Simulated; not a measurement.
# SiO2 (P3_221): relaxation of cell and atoms with r2SCAN

Aim: the relaxation of cell and atoms of SiO2 with r2SCAN.

Everything below comes from runs of the program. Logs are shortened: lines on timing, memory, paths and dates and some standing lists are left out, and cuts for length are marked.

## 1. Starting point

It takes space group P3_221 (No. 154, trigonal). Conventional cell: a = 4.917 Å, b = 4.917 Å, c = 5.432 Å, α = 90.00°, β = 90.00°, γ = 120.00°. Si (site symmetry 2) is surrounded by 4 O at 1.61 to 1.62 Å. O (site symmetry 1) has 2 Si at 1.61 to 1.62 Å as nearest neighbours.

The cell comes from a database or a generator and needn't be the stable form of this composition.

## 2. Relaxation of cell and atoms, r2SCAN

Contents of input.yaml:

```yaml
crystal:
  lattice:
    - [4.9165578074, 0.0, 0.0]
    - [-2.4582789037, 4.2578639604, 0.0]
    - [0.0, 0.0, 5.4316252501]
  atoms:
    - { symbol: Si, position: [0.46879823, 0.0, 0.6666666667] }
    - { symbol: Si, position: [0.53120177, 0.53120177, 0.0] }
    - { symbol: Si, position: [0.0, 0.46879823, 0.3333333333] }
    - { symbol: O, position: [0.73143979, 0.14453836, 0.4521804] }
    - { symbol: O, position: [0.85546164, 0.58690143, 0.1188470667] }
    - { symbol: O, position: [0.41309857, 0.26856021, 0.7855137333] }
    - { symbol: O, position: [0.26856021, 0.41309857, 0.2144862667] }
    - { symbol: O, position: [0.58690143, 0.85546164, 0.8811529333] }
    - { symbol: O, position: [0.14453836, 0.73143979, 0.5478196] }
hamiltonian:
  xc: r2scan
  pseudopotentials: { kind: paw }
kpoints:
  mp_grid: { grid: [6, 6, 5] }
scf:
  occupations: { method: fermi_dirac, width: 0.05 }
output:
  forces: true
  stress: true
  eigenvalues: true
relax:
  f_tol: 0.01
  max_steps: 40
  cell: { stress_tol: 0.05 }
```

Potentials or basis: built-in PAW.

The run is started by

```console
dft run input.yaml --threads 4 --pin off --max-ram 11264MiB --backend cpu --events-out ev --progress --plain --runs-dir out
```

What it wrote:

```text
Warning: RAYON_NUM_THREADS=4 ignored (pool sized by the plan → 4); use --threads N
Engine: dft, aarch64-unknown-linux-gnu
Pseudopotentials: kind: paw
Pseudopotential: Si, paw, valence charge 4, recommended cutoff 500 eV (meta_gga), Si.paw
Pseudopotential: O, paw, valence charge 6, recommended cutoff 500 eV (meta_gga), O.paw
Functional definition: r2SCAN
  parameter k0 = 0.174
  parameter k1 = 0.065
  parameter a1 = 4.9479
  exchange = r2scan_x(k0 = k0, k1 = k1, a1 = a1)
  correlation = r2scan_c
Crystal: 9 atoms, lattice volume = 113.706 Å³
Basis set: ecut = 500 eV, 2869 PW (Γ), exchange–correlation on 144×144×160 points (64 copies of the dense FFT grid, shifted against one another)
Bands: 33, of which v1, the nominal top of the filled ones, is band 24 counted from 1 (23 counted from 0)
Symmetry: 6 space group operations
Space group: P3221 (ITA 154), of the structure as read, at distance tolerance 4.8e-5 Å
k-points: 27 of 180 (time reversal used)
Non-local potential: Si, projectors of the file, l = 0: 2, l = 1: 2, l = 2: 2
Non-local potential: O, projectors of the file, l = 0: 2, l = 1: 2, l = 2: 1
PAW form: soft (Blöchl's): semilocal exchange-correlation on the pseudo side does not see the compensation charge
PAW frozen core: Si, regenerated for the run's functional (the file was generated under x = pbe(κ = 0.804, μ = 0.2195149727645171), c = pbe(β = 0.06672455060314922))
PAW frozen core: O, regenerated for the run's functional (the file was generated under x = pbe(κ = 0.804, μ = 0.2195149727645171), c = pbe(β = 0.06672455060314922))
PAW one-centre angular grid: Si, 302 points (default); XC on 160 Gauss nodes
PAW one-centre angular grid: O, 302 points (default); XC on 160 Gauss nodes
Initial density: superposition of atomic densities (neutral atoms: chi_scale 0, normalization atom), corrected by the library's trained network
Initial wavefunctions: pseudopotential atomic-orbital guess
Functional: x = r2scan, c = r2scan; τ floored in thin density (d = 2e-4 eV/Å³)
SCF iter   1: F=—  HF=-5340.039369 eV  |F-HF|=—  |Δ(HF+E_count)|=         —  Δρ=6.94e-3  dr2=5.53e-2  dr2_τ=7.87e-1  ethr=1.77e-3  ⟨swp⟩=7.0  Hψ=4897  notcnv=0  defer=25
preconditioner: auto → Resta (q_TF=auto, 2.363 Å⁻¹)  ε∞=2.8  [insulator: Δε(μ)=6.629 eV  Ē_g=18.194 eV  σ=0.050 eV  W_gap=1.00  n_scr=22 (ndim 8)  ℏωp=24.1 eV  f_vac=0.112  D(μ)=0.00/eV (n_scr^D=0)  ε∞_Penn≈2.8]
SCF iter   2: F=—  HF=-5340.292457 eV  |F-HF|=—  |Δ(HF+E_count)|=   2.53e-1  Δρ=4.69e-3  dr2=1.79e-2  dr2_τ=1.19e-3  ethr=1.15e-4  ⟨swp⟩=3.0  Hψ=2095  notcnv=0  defer=66
SCF iter   3: F=—  HF=-5340.289541 eV  |F-HF|=—  |Δ(HF+E_count)|=   2.92e-3  Δρ=5.61e-4  dr2=1.91e-4  dr2_τ=1.52e-4  ethr=3.72e-5  ⟨swp⟩=2.0  Hψ=1488  notcnv=0  defer=66
SCF iter   4: F=—  HF=-5340.289627 eV  |F-HF|=—  |Δ(HF+E_count)|=   8.53e-5  Δρ=2.21e-4  dr2=2.80e-5  dr2_τ=2.36e-6  ethr=3.98e-7  ⟨swp⟩=2.0  Hψ=1473  notcnv=0  defer=66
SCF iter   5: F=—  HF=-5340.289632 eV  |F-HF|=—  |Δ(HF+E_count)|=   4.80e-6  Δρ=8.69e-5  dr2=8.12e-6  dr2_τ=4.45e-7  ethr=5.84e-8  ⟨swp⟩=2.0  Hψ=1452  notcnv=0  defer=66
SCF iter   6: F=—  HF=-5340.289632 eV  |F-HF|=—  |Δ(HF+E_count)|=   6.10e-7  Δρ=4.69e-5  dr2=2.44e-6  dr2_τ=3.96e-8  ethr=1.69e-8  ⟨swp⟩=2.0  Hψ=1287  notcnv=0  defer=66
SCF iter   7: F=-5340.289632 eV  HF=-5340.289632 eV  |F-HF|=1.08e-8  |Δ(HF+E_count)|=   7.58e-8  Δρ=7.99e-6  dr2=6.72e-8  dr2_τ=1.91e-9  ethr=2.08e-10  ⟨swp⟩=10.9  Hψ=4985  notcnv=0
SCF 1 converged in 7 iterations: F = -5340.289632 eV  dr2 = 6.72e-8
relax step   1: F+E_penalty+E_count = -5340.28963221 eV  Δ(F+E_penalty+E_count) = +0.000e0 eV  max|allowed force component| = 3.405e-2 eV/Å  Δτ_max = 0.0000 Å  P = +0.071 GPa  Ω = 113.706 Å³  (7 SCF iters, dr2 threshold 1.00e-7 eV, accepted)
Crystal: 9 atoms, lattice volume = 113.730 Å³
Initial density: handed on by an earlier stage of this run
Initial wavefunctions: those handed on with the density
iter 1 solved again at ethr=7.12e-8 eV; its pass at ethr=3.10e-3 eV (dr2=3.42e-5 eV) is discarded
[... 16 lines left out ...]
SCF 3 converged in 6 iterations: F = -5340.290121 eV  dr2 = 3.85e-9
relax step   3: F+E_penalty+E_count = -5340.29012089 eV  Δ(F+E_penalty+E_count) = -2.430e-4 eV  max|allowed force component| = 4.755e-3 eV/Å  Δτ_max = 0.0017 Å  P = +0.005 GPa  Ω = 113.744 Å³  energy of the carried Pulay correction = -1.498e-5 eV  (6 SCF iters, dr2 threshold 5.10e-8 eV, accepted)
Initial wavefunctions: pseudopotential atomic-orbital guess (no wavefunctions were taken with the density)
iter 1 solved again at ethr=1.05e-7 eV; its pass at ethr=3.10e-3 eV (dr2=5.04e-5 eV) is discarded
SCF iter   1: F=—  HF=-5340.290041 eV  |F-HF|=—  |Δ(HF+E_count)|=         —  Δρ=7.22e-5  dr2=1.10e-7  dr2_τ=3.10e-8  ethr=1.05e-7  ⟨swp⟩=3.4  Hψ=7553  notcnv=0
preconditioner: auto → Resta (q_TF=auto, 2.363 Å⁻¹)  ε∞=2.8  [insulator: Δε(μ)=6.594 eV  Ē_g=18.116 eV  σ=0.050 eV  W_gap=1.00  n_scr=22 (ndim 8)  ℏωp=24.1 eV  f_vac=0.112  D(μ)=0.00/eV (n_scr^D=0)  ε∞_Penn≈2.8]
SCF iter   2: F=—  HF=-5340.290116 eV  |F-HF|=—  |Δ(HF+E_count)|=   7.51e-5  Δρ=3.63e-5  dr2=2.80e-8  dr2_τ=8.85e-7  ethr=2.29e-10  ⟨swp⟩=2.8  Hψ=1643  notcnv=0
SCF iter   3: F=—  HF=-5340.290121 eV  |F-HF|=—  |Δ(HF+E_count)|=   4.64e-6  Δρ=1.46e-6  dr2=1.36e-9  dr2_τ=4.48e-10  ethr=5.84e-11  ⟨swp⟩=2.0  Hψ=1539  notcnv=0
SCF iter   4: F=-5340.290121 eV  HF=-5340.290121 eV  |F-HF|=8.00e-11  |Δ(HF+E_count)|=  7.41e-10  Δρ=3.11e-7  dr2=6.79e-11  dr2_τ=1.52e-11  ethr=1.00e-12  ⟨swp⟩=5.9  Hψ=4137  notcnv=0
SCF 4 converged in 4 iterations: F = -5340.290121 eV  dr2 = 6.79e-11
relax step   4: F+E_penalty+E_count = -5340.29012076 eV  Δ(F+E_penalty+E_count) = +1.340e-7 eV  max|allowed force component| = 4.722e-3 eV/Å  Δτ_max = 0.0000 Å  P = +0.005 GPa  Ω = 113.744 Å³  stress off target by 2.72e-2 GPa  SCF on the basis re-selected at this cell (its energy is not comparable with the rows above)  (4 SCF iters)
basis re-selected at this cell: Δ(F+E_penalty+E_count) = +1.340e-7 eV, ΔP = +0.000 GPa vs the last step (what re-selecting the basis moved, of the pressure what is left beyond the Pulay correction that the steps carried, after the strain that the cell walked since its last selection, with what the two solves' SCF thresholds leave and, on support functions, any second-order correction that the steps lacked; it is no measure of the basis error at this ecutwfc). This SCF's stress stands 2.72e-2 GPa from its target on what of the cell is left free (relax.cell.stress_tol is 5.00e-2 GPa) and its largest allowed force component is 4.72e-3 eV/Å (relax.f_tol is 1.00e-2 eV/Å): within both
SCF converged after 4 iterations
Free energy (F): -5340.290121 eV
Harris-Foulkes:  -5340.290121 eV  (|F-HF|=8.00e-11)
Internal energy: -5340.290121 eV  (E = F + TS)
E sigma→0 (E₀):  -5340.290121 eV
Fermi energy:    5.409479 eV
--- Per-component energies (eV) ---
  E_band       = -242.623885
  E_kinetic    = 1215.428850
  E_local      = -2958.160679  (includes V_loc(G=0)·N_el)
  E_nonlocal   = 353.930646
  E_hartree    = 1064.746543
  E_xc         = -600.429936
  E_vxc        = -794.679653  (∫ρ·V_xc dr)
  E_paw        = -2525.597244  (= ΣΔE_a)
  E_vpaw       = -238.542441  (= ΣTr[D̂ρ^β])
  E_aug_tail   = 0.006426  (compensation charges beyond the density's cutoff)
  E_vtau       = 49.899649  (kinetic-family band-sum trace: ∫τ·v_τ [+ j·A + Jᵃ·Aᵃ] dr)
  E_ewald      = -1889.793781
  E_core_change = -0.420944  (= ΣΔE_core)
  E_smearing   = -0.000000  (= −TS)
  E_closure    = -0.000000  (closes the sum)
  Σ components = -5340.290121   (vs F -5340.290121, Δ=0.00e0)
--- Forces (eV/Å), atoms counted from 1 ---
  atom   1  Si     0.00262799     0.00000000    -0.00000000
  atom   2  Si    -0.00131400    -0.00227591     0.00000000
  atom   3  Si    -0.00131400     0.00227591    -0.00000000
  atom   4  O     -0.00172704    -0.00088597    -0.00472183
  atom   5  O      0.00163079    -0.00105267    -0.00472183
  atom   6  O      0.00009625     0.00193864    -0.00472183
  atom   7  O      0.00163079     0.00105267     0.00472183
  atom   8  O     -0.00172704     0.00088597     0.00472183
  atom   9  O      0.00009625    -0.00193864     0.00472183
  max |Σ_I F_I| component: 3.95e-17 eV/Å
--- Stress (GPa, compression-positive) ---
       -0.006049       0.000000       0.000000
        0.000000      -0.006049      -0.000000
       -0.000000      -0.000000       0.027190
  P = ⅓ Tr σ = 0.0050 GPa (0.050 kbar)
--- Band table (eV; the first three rows and the last of 27) ---
  k-point 0: bands = ["-18.3379", "-16.8353", "-16.8353", "-16.2128", "-16.1881", "-16.1881", "-6.2608", "-6.2608", "-3.4371", "-3.4093", "-3.2338", "-3.2338", "-0.9370", "-0.9370", "-0.7109", "-0.4404", "0.5382", "0.5382", "0.5645", "1.0082", "1.0082", "1.3238", "1.7214", "1.7214", "8.6225", "12.1137", "12.1137", "12.6257", "12.6257", "13.9552", "14.5962", "15.2300", "15.6327"]
  k-point 1: bands = ["-18.2600", "-17.2686", "-16.4699", "-16.2124", "-16.1998", "-16.1752", "-6.9225", "-5.4390", "-3.5959", "-3.4799", "-3.4461", "-2.9244", "-1.0212", "-0.7471", "-0.6543", "-0.3107", "0.3540", "0.4577", "0.5371", "0.6311", "0.9912", "1.4253", "1.7588", "1.9065", "9.0229", "12.0365", "12.0632", "12.1461", "13.0107", "13.9242", "14.1811", "15.2501", "15.3266"]
  k-point 2: bands = ["-18.0352", "-17.6897", "-16.2573", "-16.2109", "-16.2073", "-16.1664", "-7.2926", "-4.6221", "-3.9765", "-3.6011", "-3.5734", "-2.6808", "-0.8644", "-0.6456", "-0.6005", "-0.1019", "0.1083", "0.1698", "0.3079", "0.5117", "0.8324", "1.6732", "1.8989", "1.9142", "10.0252", "11.2130", "11.8252", "12.3366", "13.0783", "13.4523", "14.4001", "14.7923", "14.8296"]
  k-point 26: bands = ["-17.7532", "-17.2425", "-17.0314", "-16.2948", "-16.2538", "-16.2268", "-5.9565", "-5.4669", "-4.5765", "-3.2514", "-3.0036", "-2.9820", "-1.2596", "-0.8236", "-0.7945", "0.0264", "0.0608", "0.0786", "0.9453", "0.9511", "1.1181", "1.3487", "1.3946", "1.5891", "11.9106", "12.2892", "12.5963", "12.9900", "12.9914", "13.0007", "13.9083", "14.0362", "14.5577"]
--- Relaxed structure (3 steps of the walk, 3 accepted, 1 SCFs on fresh bases) ---
  F+E_penalty+E_count = -5340.29012076 eV   max|allowed force component| = 4.722e-3 eV/Å   (the final SCF, on the basis selected at the relaxed cell)
  cell:  # Å, volume = 113.7438 Å³
    - [4.923674412097821, 2.6060303072254236e-34, -4.033451940402463e-19]
    - [-2.4618372060489104, 4.264027120840123, 2.0167259702012314e-19]
    - [-4.456003623416577e-19, 5.758085462930384e-34, 5.417742680221888]
  atoms:
    - { symbol: Si, position: [0.46926145540470865, -1.4146401713931926e-21, 0.6666666666666666] }
    - { symbol: Si, position: [0.5307385445952912, 0.5307385445952912, -6.645657971024444e-21] }
    - { symbol: Si, position: [3.016719662635052e-20, 0.46926145540470865, 0.3333333333333333] }
    - { symbol: O, position: [0.7316374016836054, 0.14483511755910095, 0.45177286220356916] }
    - { symbol: O, position: [0.855164882440899, 0.5868022841245043, 0.11843952887023584] }
    - { symbol: O, position: [0.4131977158754956, 0.26836259831639464, 0.7851061955369025] }
    - { symbol: O, position: [0.2683625983163946, 0.4131977158754955, 0.21489380446309742] }
    - { symbol: O, position: [0.5868022841245044, 0.855164882440899, 0.881560471129764] }
    - { symbol: O, position: [0.14483511755910095, 0.7316374016836054, 0.5482271377964307] }
```

It took 26 s on 4 threads of Arm Neoverse V1, shared host; peak memory 0.6 GiB.

What came out:

| Property | Result |
| --- | --- |
| Free energy | -5340.2901 eV |
| Relaxed volume | 12.64 Å³/atom |
| Relaxed cell | a = 4.924 Å, b = 4.924 Å, c = 5.418 Å, α = 90.00°, β = 90.00°, γ = 120.00° |
| Space group after relaxing (to 0.05 Å) | P3_221 (No. 154) |
| Energy gained by relaxing | 0.1 meV/atom |
| Ionic steps | 4 |
| Pressure after relaxing | 0.0 GPa |
| Largest force after relaxing | 0.005 eV/Å |
| Band gap on the k mesh | 6.59 eV, indirect (least direct gap 6.90 eV) |

Forces on the atoms (eV/Å):
```
Si   0.003  0.000  0.000
Si  -0.001 -0.002  0.000
Si  -0.001  0.002  0.000
O   -0.002 -0.001 -0.005
O    0.002 -0.001 -0.005
O    0.000  0.002 -0.005
O    0.002  0.001  0.005
O   -0.002  0.001  0.005
O    0.000 -0.002  0.005
```

The path:
| step | energy change (eV) | largest force (eV/Å) | volume (Å³) |
| --- | --- | --- | --- |
| 1 | 0.0000 | 0.0340 | 113.71 |
| 2 | -0.0002 | 0.0286 | 113.73 |
| 3 | -0.0005 | 0.0051 | 113.74 |
| 4 | -0.0005 | 0.0051 | 113.74 |

Final structure:
```cif
data_structure
_symmetry_space_group_name_H-M 'P 1'
_symmetry_Int_Tables_number 1
_cell_length_a 4.9237
_cell_length_b 4.9237
_cell_length_c 5.4177
_cell_angle_alpha 90.000
_cell_angle_beta 90.000
_cell_angle_gamma 120.000
_cell_volume 113.74
loop_
_atom_site_label
_atom_site_type_symbol
_atom_site_fract_x
_atom_site_fract_y
_atom_site_fract_z
_atom_site_occupancy
Si1 Si 0.46926 0.00000 0.66667 1
Si2 Si 0.53074 0.53074 0.00000 1
Si3 Si 0.00000 0.46926 0.33333 1
O1 O 0.73164 0.14484 0.45177 1
O2 O 0.85516 0.58680 0.11844 1
O3 O 0.41320 0.26836 0.78511 1
O4 O 0.26836 0.41320 0.21489 1
O5 O 0.58680 0.85516 0.88156 1
O6 O 0.14484 0.73164 0.54823 1
```

Caveat: odd divisions of the mesh miss points on the zone boundary, where band edges often lie, so the gap on the mesh can be too wide; the plane-wave basis is chosen anew once the cell has moved, so the energies of steps on either side of that aren't comparable; the PAW data sets come from PBE, with cores solved anew for the run's functional, which leaves a small shift of forces and pressure.
